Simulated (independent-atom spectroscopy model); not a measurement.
# Electron backscattering and penetration of Cu₂Se

Material: Cu₂Se, density 6.871 g/cm³ (from a cell in the Crystallography Open Database). Simulated by single-scattering Monte Carlo in a thick homogeneous target (6000 tracks per energy, so values carry statistical noise): Dirac partial-wave elastic cross sections of free atoms and continuous slowing down by the Joy-Luo formula, without straggling or secondary electrons. Tracks are followed down to 3 % of the beam energy or 100 eV, whichever is larger.

Beam tilt 60° from the normal.

```tsv
beam (keV)	backscatter coefficient	mean exit energy / beam energy	depth holding 99 % of tracks (nm)	median deposition depth (nm)	radius holding 90 % of exits (nm)
2	0.49	0.73	34	7.5	21
5	0.51	0.76	130	32	82
30	0.52	0.79	2400	660	1500
```

Run: 0.77 s of CPU time on 1 thread of Intel(R) Xeon(R) Processor @ 2.60GHz (shared host), peak memory 0.87 GiB.
